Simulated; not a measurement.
Ti: stiffness from a series of strains

```
CELL_PARAMETERS angstrom
0.00000 2.03000 2.03000
2.03000 0.00000 2.03000
2.03000 2.03000 0.00000
ATOMIC_POSITIONS crystal
Ti 0.00000 0.00000 0.00000
```

The conventional cell has a = 4.060 Å, b = 4.060 Å, c = 4.060 Å, α = 90.00°, β = 90.00°, γ = 90.00°. Ti (atom 1) has 12 Ti at 2.87 Å as nearest neighbours.

The cell is COD entry 1534878, as deposited and not checked against the literature; nothing was relaxed.

All numbers below come from an electronic-structure code, DFT, PBE, all-electron LAPW, scalar-relativistic.

Numerical set-up: a Γ-centred 15×15×15 k mesh, Fermi–Dirac smearing of 0.05 eV, basis error target 0.25 meV/atom, no spin polarisation.

The strain is applied along the Cartesian axes of the cell as listed (γ is the engineering shear, twice εxy = εyz = εzx). Fractional coordinates are held (clamped ions).

σ is the change of stress from the unstrained cell, whose pressure is 4.47 GPa (positive in compression); in σ tension is positive, so slopes are stress–strain coefficients at that pressure. In a metal the k mesh adds noise.

Only quantities that a quadratic follows smoothly over the whole series are listed; rougher ones are left out.

```csv
γ,σxy (GPa)
-0.0300,-1.90
-0.0100,-0.60
0.0000,0.00
0.0100,0.62
0.0200,1.26
0.0300,1.85
```

(1) Fit the series and read off the stiffness at zero strain.

(2) One run, at γ = -0.0200, is withheld. Predict its row.

Results:

(1) Least-squares fits y = p0 + p1 x + p2 x² to the rows give σxy (GPa): p1 = 62.5, p2 = -37. So C44 (clamped ions) = 62 GPa.

(2) The fits give -1.25; the run gave -1.23.

Cost: 7 timed runs behind this needed 8.2 to 21 s of wall time each (median 18 s), on one thread of Arm Neoverse V2 (where recorded). Launch command of the longest: `dft run input.yaml --threads 1 --pin off --max-ram 2048MiB --backend cpu --events-out ev --progress --plain --runs-dir out`. Some hosts were shared with other jobs. The program was a development build.
